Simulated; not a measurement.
TaRu: convergence with smearing width

Input of the first run (smearing width 0.3 eV); the others differ in this setting and in those tied to it:

File input.yaml:

```yaml
crystal:
  lattice:
    - [3.187, 0.0, 0.0]
    - [0.0, 3.187, 0.0]
    - [0.0, 0.0, 3.187]
  atoms:
    - { symbol: Ta, position: [0.5, 0.5, 0.5] }
    - { symbol: Ru, position: [0.0, 0.0, 0.0] }
hamiltonian:
  xc: pbe
  pseudopotentials: { kind: nc, accuracy: stringent }
kpoints:
  mp_grid: { grid: [7, 7, 7] }
scf:
  occupations: { method: gaussian, width: 0.3 }
output:
  forces: true
  stress: true
  eigenvalues: true
```

Potentials or basis: PseudoDojo stringent (PBE files).

Launch:

```sh
$ dft run input.yaml --threads 2 --pin off --max-ram 5632MiB --backend cpu --events-out ev --progress --plain --runs-dir out
```

Hardware: 2 threads of Intel(R) Xeon(R) Processor @ 2.50GHz (Skylake/Cascade Lake), with other jobs on the host.

Q: The values tried are 0.3 eV, 0.2 eV, 0.15 eV, 0.1 eV, 0.05 eV, 0.025 eV, 0.01 eV, 0.005 eV, loosest first. From which on does the pressure stay within 0.1 GPa of the tightest run that finished?

A: From 0.1 eV on.

| smearing width | energy less the tightest run, at zero smearing (meV/atom) | pressure (GPa) | SCF cycles | CPU time (s) | peak memory (GiB) |
| --- | --- | --- | --- | --- | --- |
| 0.3 eV | 0.07 | -3.19 | 10 | 11 | 0.46 |
| 0.2 eV | 0.91 | -3.48 | 10 | 12 | 0.46 |
| 0.15 eV | 0.47 | -3.59 | 10 | 12 | 0.46 |
| 0.1 eV | -0.43 | -3.67 | 10 | 13 | 0.46 |
| 0.05 eV | -0.40 | -3.71 | 10 | 13 | 0.45 |
| 0.025 eV | -0.17 | -3.75 | 10 | 14 | 0.46 |
| 0.01 eV | -0.05 | -3.77 | 10 | 14 | 0.46 |
| 0.005 eV | 0.00 | -3.77 | 10 | 14 | 0.46 |

Against the tightest run, the energy stays within 1 meV/atom from 0.3 eV on. Narrower smearing needs a denser k mesh, so at a fixed mesh the narrowest width isn't the most accurate. The tightest run that finished is the yardstick and may itself not be fully converged.

Spin-orbit coupling is left out, which matters for the levels of Ta.
